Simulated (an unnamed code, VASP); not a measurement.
Two plane-wave programs on V

```
CELL_PARAMETERS angstrom
1.87011 1.87011 0.00000
-1.87011 1.87011 0.00000
0.00000 0.00000 3.74023
ATOMIC_POSITIONS crystal
V 0.00000 0.00000 0.00000
V 0.50000 0.50000 0.50000
```

Change from the starting cell: equal strain along all axes, cell held, atoms relaxed: -2.0 %.

Alike in both runs: task single point; functional PBE; k mesh 16 × 16 × 12; occupations gaussian, width 0.1 eV; no spin polarisation.

|  | VASP | unnamed code |
| --- | --- | --- |
| version | VASP 6.6.1 | unnamed code |
| potentials or method | VASP PAW PBE potentials, release 64 (V_sv) | scalar-relativistic, plane waves, PAW |
| plane-wave cutoff (eV) | 520 | 420 |
| valence electrons in the cell | 26 | 26 |

VASP gave:

```
gap on the k mesh at the Fermi level (eV) : none
pressure (GPa)                            : 12.3
```

**Question.** What did the unnamed code give for the same quantities?

**Answer.** gap on the k mesh at the Fermi level (eV): none; pressure (GPa): 12.0.

A gap of «none» marks a metal or a gap that the smearing closes.

Caveats: the run breaks the cell's symmetry a little (VASP).

How long it took:

- unnamed code: 12 s of wall time on 1 thread (processor not recorded), started by `dft run input.yaml --threads 1 --pin off --max-ram 1331MiB --backend cpu --events-out ev --progress --plain --runs-dir out`.

Each run was timed once on a shared host, so it is rough. A time includes anything else that the run computed. The unnamed code was a development build. These times show the scale of the cost.
